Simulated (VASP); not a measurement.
Runs of VASP 6.6.1 on ZrO2. Symmetry: Pca2_1, No. 29, orthorhombic system. Conventional cell: a = 5.260 Å, b = 5.068 Å, c = 5.077 Å, α = 90.00°, β = 90.00°, γ = 90.00°. Zr (site symmetry 1) is surrounded by 7 O at 2.05 to 2.26 Å. O (site symmetry 1) is surrounded by 4 Zr at 2.11 to 2.26 Å. Around O (site symmetry 1) lie 3 Zr at 2.05 to 2.15 Å. Measurements of this composition are mostly on another form, of space group No. 14.

```csv
task,level,potentials or basis,U,cell,k mesh,cutoff (eV),gap on the mesh (eV),pressure (GPa),relaxed volume (Å³/atom),largest force (eV/Å)
single point,PBE+U,"VASP PAW PBE potentials, release 64 (Zr_sv, O)",Zr d U = 3 eV,as given,4 × 4 × 4,520,4.39,13.7,-,0.31
band structure,PBE,"VASP PAW PBE potentials, release 64 (Zr_sv, O)",-,as given,4 × 4 × 4,520,3.87,6.5,-,0.23
band structure,RPBE,"VASP PAW PBE potentials, release 64 (Zr_sv, O)",-,as given,4 × 4 × 4,520,3.91,(c),-,(d)
band structure,revPBE,"VASP PAW PBE potentials, release 64 (Zr_sv, O)",-,as given,4 × 4 × 4,520,3.90,9.8,-,0.24
relaxation of cell and atoms,BLYP+D3(BJ),"VASP PAW PBE potentials, release 64 (Zr_sv, O)",-,relaxed,5 × 5 × 5,600,3.90,0.0,11.49,-
band structure,BLYP,"VASP PAW PBE potentials, release 64 (Zr_sv, O)",-,as given,4 × 4 × 4,520,3.91,13.7,-,0.26
relaxation of cell and atoms,BLYP+D4,"VASP PAW PBE potentials, release 64 (Zr_sv, O)",-,relaxed,5 × 5 × 5,600,3.89,0.0,11.60,0.01
band structure,LDA,"VASP PAW LDA potentials, release 64 (Zr_sv, O)",-,as given,4 × 4 × 4,520,3.76,-5.6,-,0.20
single point,PBE+U,"VASP PAW PBE potentials, release 64 (Zr_sv, O)",Zr d U = 5 eV,as given,4 × 4 × 4,520,4.70,18.6,-,0.47
relaxation of cell and atoms,BLYP+D3,"VASP PAW PBE potentials, release 64 (Zr_sv, O)",-,relaxed,5 × 5 × 5,600,3.85,0.0,11.70,0.01
single point,PBE+U,"VASP PAW PBE potentials, release 64 (Zr_sv, O)",Zr d U = 4 eV,as given,4 × 4 × 4,520,4.55,16.1,-,(a)
single point,PBE+U,"VASP PAW PBE potentials, release 64 (Zr_sv, O)",Zr d U = 8 eV,as given,4 × 4 × 4,520,5.18,25.9,-,(b)
```

Alike in all rows: no spin polarisation; smearing fermi-dirac 0.05 eV.

Task: Fill in the values left out.

Result: (a) 0.39; (b) 0.70; (c) 11.0; (d) 0.25.

Caveats: the PAW data sets were made with another functional, which shifts forces and pressure a little (some runs); an odd mesh through Γ misses points on the zone boundary, where band edges often lie (some runs).

A k mesh can miss the band edges, and the runs leave out spin-orbit coupling on Zr.

Not every run made on this cell is shown here.

Cost: 12 timed runs behind this (inputs of 12 atoms) took 2.2 to 27 min of wall time each (median 16 min), on one MPI rank of Intel Xeon 6975P-C (Granite Rapids) or Intel Xeon Platinum 8488C (Sapphire Rapids). For example: PBE+U single point (4 runs), 2.2 to 3.2 min each; RPBE band structure, 15 min; LDA band structure, 17 min; revPBE band structure, 18 min; BLYP+D3 cell relaxation, 21 min; BLYP+D4 cell relaxation, 27 min. Launch command: `mpirun -np 1 vasp_std > vasp.out`. Each time covers all that its run computed. The hosts were shared with other jobs.
